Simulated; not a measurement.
## Polymorphs of Si₂W

Computed with DFT PBE, scalar-relativistic, plane waves, PAW. All cells share a 420 eV cutoff and Γ-centred k meshes spaced at most 0.3 Å⁻¹ (0.19 for metals, 2π included).

Temperature and zero-point effects are left out. Larger cells and other orderings weren't all tried, so the list isn't exhaustive. For metals, differences of a few meV/atom aren't resolved. Spin–orbit coupling is left out. No run is spin-polarised.

| # | started from | space group | atoms | V (Å³/atom) | ΔE (meV/atom) | gap on mesh (eV) |
| --- | --- | --- | --- | --- | --- | --- |
| 1 | database cell | I4/mmm (No. 139) | 3 | 13.7 | 0 | 0.00 |
| 2 | database cell | P6_222 (No. 180) | 9 | 13.6 | 68 | 0.01 |
| 3 | Fe2P type | P-62m (No. 189) | 9 | 14.9 | 458 | 0.00 |
| 4 | CaCl2 type, changed | Pnnm (No. 58) | 6 | 19.5 | 758 | 0.00 |
| 5 | a random cell | I4_1md (No. 109) | 6 | 16.5 | 816 | 0.00 |
| 6 | cubic Laves (C15) type | Fd-3m (No. 227) | 6 | 13.3 | 860 | 0.00 |

The lowest structure: Space group I4/mmm (No. 139), tetragonal, a = 3.229 Å, c = 7.867 Å. Around Si lie 5 Si at 2.60–2.64 Å, 5 W at 2.63 Å and 4 Si at 3.23 Å; W is coordinated by 10 Si at 2.63 Å and 4 W at 3.23 Å. Its energy against the elements is -0.34 eV/atom. Formation energies are uncorrected and refer to the lowest elemental structures computed at the same level.

Space group I4/mmm (No. 139). a = 3.229 Å, b = 3.229 Å, c = 7.867 Å, α = 90.00°, β = 90.00°, γ = 90.00°
| atom | site | symmetry | x | y | z |
| --- | --- | --- | --- | --- | --- |
| Si | 4e | 4mm | 0.0000 | 0.0000 | 0.3346 |
| W | 2a | 4/mmm | 0.0000 | 0.0000 | 0.0000 |

The second: Space group P6_222 (No. 180), hexagonal, a = 4.614 Å, c = 6.646 Å. Si is coordinated by 5 Si at 2.57–2.69 Å, 5 W at 2.59–2.69 Å and 4 Si at 3.17–3.23 Å; around W lie 10 Si at 2.59–2.69 Å and 4 W at 3.20 Å.

Time and hardware: 14 of the runs behind this needed 1.4 s to 3.5 min of wall time each (median 40 s), on 1 to 4 threads of various AMD EPYC, Arm Neoverse and Intel Xeon processors (where recorded). Launch command of the longest: `dft run input.yaml --threads 1 --pin off --max-ram 2560MiB --backend cpu --events-out ev --progress --plain --runs-dir out`. Some hosts were shared, and the program was a development build.
